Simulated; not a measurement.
## Gradients around a point defect in ZnS with Ag replacing Zn

Defect: Ag replacing Zn, cell charge -1, 24 atoms; a supercell of ZnS (space group P6_3mc) built from an entry of the Crystallography Open Database (COD), with all atoms left at the host's positions.

Space group P31m (No. 157); a = 6.6211, c = 12.5200 Å, γ = 120.00°.

```
site  Wyckoff  site symmetry       x       y       z
 Zn1       3c            ..m  0.6667  0.6667  0.0000
 Zn4       3c            ..m  0.6667  0.6667  0.5000
  Ag       1a            3.m  0.0000  0.0000  0.2500
 Zn8       2b            3..  0.3333  0.6667  0.2500
Zn10       3c            ..m  0.0000  0.6667  0.7500
 S13       3c            ..m  0.6667  0.6667  0.1875
 S16       3c            ..m  0.6667  0.6667  0.6875
 S19       1a            3.m  0.0000  0.0000  0.4375
 S20       2b            3..  0.3333  0.6667  0.4375
 S22       3c            ..m  0.0000  0.6667  0.9375
```

One atom of each set is listed.

The numbers come from a DFT calculation (PBE, plane waves and PAW, scalar-relativistic, 420 eV cutoff, Γ-centred 3×3×2 k-points, Fermi–Dirac smearing 0.01 eV, cell charge -1).

V_zz is the principal component of the electric field gradient with the largest magnitude, η = (V_xx − V_yy)/V_zz and C_Q = eQV_zz/h.

Moments used: Q(33S) = -69.40 mb; Q(67Zn) = 122.0 mb. A dash for C_Q marks nuclei without such a moment.

The last gradient column comes from a run on the pure host: its own cell of 8 atoms at the same lattice, PBE, 10×10×3 k-points, atoms as given. Small differences can come from the two k-meshes.

Q: What gradients do the nuclei at and around the defect feel?

A: The run is not spin-polarised.

```json
{"site": "Ag", "atoms alike": "1", "distance (Å)": "0.00", "to the next image (Å)": "6.62", "V_zz (10²¹ V/m²)": "1.81", "η": "0.00", "C_Q (MHz)": "–", "V_zz (η) in the pure host": "Zn 0.007 (0.00)"}
{"site": "S13", "atoms alike": "3", "distance (Å)": "2.34", "to the next image (Å)": "4.48", "V_zz (10²¹ V/m²)": "-3.90", "η": "0.78", "C_Q (MHz)": "6.54", "V_zz (η) in the pure host": "0.098 (0.00)"}
{"site": "S19", "atoms alike": "1", "distance (Å)": "2.35", "to the next image (Å)": "7.02", "V_zz (10²¹ V/m²)": "-3.73", "η": "0.00", "C_Q (MHz)": "6.26", "V_zz (η) in the pure host": "0.18 (0.00)"}
{"site": "Zn8", "atoms alike": "2", "distance (Å)": "3.82", "to the next image (Å)": "3.82", "V_zz (10²¹ V/m²)": "1.56", "η": "0.00", "C_Q (MHz)": "4.59", "V_zz (η) in the pure host": "0.007 (0.00)"}
{"site": "Zn1", "atoms alike": "3", "distance (Å)": "3.83", "to the next image (Å)": "5.41", "V_zz (10²¹ V/m²)": "-1.27", "η": "0.19", "C_Q (MHz)": "-3.73", "V_zz (η) in the pure host": "0.18 (0.00)"}
{"site": "Zn4", "atoms alike": "3", "distance (Å)": "3.83", "to the next image (Å)": "5.41", "V_zz (10²¹ V/m²)": "-1.18", "η": "0.75", "C_Q (MHz)": "-3.48", "V_zz (η) in the pure host": "0.18 (0.00)"}
{"site": "S20", "atoms alike": "2", "distance (Å)": "4.49", "to the next image (Å)": "4.49", "V_zz (10²¹ V/m²)": "-0.49", "η": "0.00", "C_Q (MHz)": "0.824", "V_zz (η) in the pure host": "0.18 (0.00)"}
{"site": "S22", "atoms alike": "3", "distance (Å)": "4.49", "to the next image (Å)": "5.90", "V_zz (10²¹ V/m²)": "0.53", "η": "0.51", "C_Q (MHz)": "-0.882", "V_zz (η) in the pure host": "0.18 (0.00)"}
{"site": "S16", "atoms alike": "3", "distance (Å)": "5.91", "to the next image (Å)": "7.03", "V_zz (10²¹ V/m²)": "-0.88", "η": "0.00", "C_Q (MHz)": "1.47", "V_zz (η) in the pure host": "0.098 (0.00)"}
{"site": "Zn10", "atoms alike": "3", "distance (Å)": "6.64", "to the next image (Å)": "6.64", "V_zz (10²¹ V/m²)": "-0.47", "η": "0.27", "C_Q (MHz)": "-1.38", "V_zz (η) in the pure host": "0.007 (0.00)"}
```

Against the pure host, among the host's own atoms, the gradient tensor moves most on S19 at 2.35 Å, by 3.91 along its most changed direction (V_zz from 0.18 to -3.73); on Zn10, the farthest listed (6.64 Å), it moves by 0.48. On S13 and Zn4 the largest value lies along another axis than in the host, so the two V_zz can't be compared directly. On S19, Zn1, S20 and S16 the defect's part outweighs the host's, and V_zz turns sign along the same axis.

The impurity has 4 S at 2.34–2.35 Å.

The defect repeats with the cell of 24 atoms, so it feels its images. Zn8, S20 and Zn10 lie about as near to a second image as to the first, so V_zz and η there (zeros too) aren't those beside a lone defect. A uniform background compensates the cell's charge. Without spin–orbit coupling (the program notes it for Ag) the gradients can shift by some per cent, and by up to a factor of two as the program warns. The neighbours have not yet relaxed around the defect (largest force 1.7 eV/Å), and relaxing can change the values around it severalfold.

Run times: of two timed runs behind this (inputs of 8 to 24 atoms), the shorter took 47 s of wall time and the longer 81 s, on one thread of Arm Neoverse N1 or Arm Neoverse V1. Launch command: `dft run input.yaml --threads 1 --pin off --max-ram 3072MiB --backend cpu --events-out ev --progress --plain --runs-dir out`. The machines were shared, and the program was a development build.
